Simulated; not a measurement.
Starting structure, 1 CHF3 a cell, inverted, over a top Mg site (MgF$_{2}$, P4_2/mnm (No. 136), (1 1 0) face):

```xyz
29
Lattice="6.1525 0.0000 0.0000 0.0000 6.5877 0.0000 0.0000 0.0000 26.1282" Properties=species:S:1:pos:R:3 pbc="T T T"
F     0.0000    0.0000    8.0000
F     3.0762    0.0000    8.0000
Mg    0.0000    3.2938    9.2970
Mg    3.0762    3.2938    9.2970
Mg    1.5381    0.0000    9.2970
Mg    4.6144    0.0000    9.2970
F     1.5381    1.9968    9.2970
F     4.6144    1.9968    9.2970
F     1.5381    4.5909    9.2970
F     4.6144    4.5909    9.2970
F     0.0000    0.0000   10.5941
F     3.0762    0.0000   10.5941
F     0.0000    3.2938   11.2969
F     3.0762    3.2938   11.2969
Mg    0.0000    0.0000   12.5188
Mg    3.0762    0.0000   12.5188
Mg    1.5381    3.2938   12.7601
Mg    4.6144    3.2938   12.7601
F     1.5381    5.3493   12.7349
F     4.6144    5.3493   12.7349
F     1.5381    1.2383   12.7349
F     4.6144    1.2383   12.7349
F     0.0000    3.2938   13.8967
F     3.0762    3.2938   13.8967
F     4.6702    3.0337   17.9970
C     4.3278    2.4348   16.8000
F     5.0498    1.2669   16.6465
F     4.6144    3.2938   15.7567
H     3.2432    2.2017   16.8000
```

All numbers below come from an electronic-structure code, DFT PBE+D3(BJ), scalar-relativistic, plane waves, PAW. Settings: cutoff 420 eV, Γ-centred mesh 3×3×1 on the computed 29-atom cell, Gaussian smearing of 0.05 eV; no spin polarisation. The cell repeats along c with a dipole correction in the vacuum.

Atoms 1, 2, 3, 4, 5, 6, 7, 8, 9, 10, 11, 12 (counted from 1) are held. The cell is fixed. Force threshold 0.04 eV/Å.

```
step E − E_final (eV) largest force (eV/Å)
   1             0.820                 2.160
   2             0.617                 0.886
   3             0.544                 0.140
   4             0.505                 0.149
   5             0.485                 0.585
   6             0.465                 0.675
   7             0.440                 0.322
   8             0.423                 0.164
   9             0.413                 0.225
  10             0.408                 0.625
  11             0.401                 0.211
  12             0.391                 0.063
  13             0.389                 0.354
  14             0.378                 0.174
  15             0.364                 0.107
  16             0.351                 0.100
  17             0.338                 0.166
  18             0.323                 0.218
  19             0.308                 0.235
  20             0.290                 0.132
  21             0.273                 0.152
  22             0.256                 0.167
  23             0.236                 0.135
  24             0.214                 0.153
  25             0.188                 0.191
  26             0.158                 0.210
  27             0.126                 0.165
  28             0.095                 0.206
  29             0.068                 0.179
  30             0.046                 0.146
```

**Question.** What is the final structure?

**Answer.**
```xyz
29
Lattice="6.1525 0.0000 0.0000 0.0000 6.5877 0.0000 0.0000 0.0000 26.1282" Properties=species:S:1:pos:R:3 pbc="T T T"
F     0.0000    0.0000    8.0000
F     3.0762    0.0000    8.0000
Mg    0.0000    3.2938    9.2970
Mg    3.0762    3.2938    9.2970
Mg    1.5381    0.0000    9.2970
Mg    4.6144    0.0000    9.2970
F     1.5381    1.9968    9.2970
F     4.6144    1.9968    9.2970
F     1.5381    4.5909    9.2970
F     4.6144    4.5909    9.2970
F     0.0000    0.0000   10.5941
F     3.0762    0.0000   10.5941
F     0.0179    3.3217   11.2911
F     3.0565    3.3225   11.2916
Mg   -0.0031    0.0093   12.5336
Mg    3.0752    0.0083   12.5342
Mg    1.5364    3.2934   12.7601
Mg    4.6136    3.3187   12.6521
F     1.5358    5.3437   12.7659
F     4.6134    5.3403   12.6539
F     1.5360    1.2537   12.6941
F     4.6124    1.2759   12.5831
F    -0.0410    3.2439   13.8843
F     3.1146    3.2434   13.8848
F     4.5767    0.6131   16.7412
C     4.5895    0.8191   15.4290
F     3.4930    0.1752   14.8963
F     5.7026    0.1900   14.9193
H     4.5827    1.8800   15.1526
```

The end is the local minimum or symmetric point that this start leads to. The slab is only 5.9 Å thick, so the energy isn't converged with thickness.

Cost: 1 run of about 97 core-minutes, on Arm Neoverse V1 (shared hosts).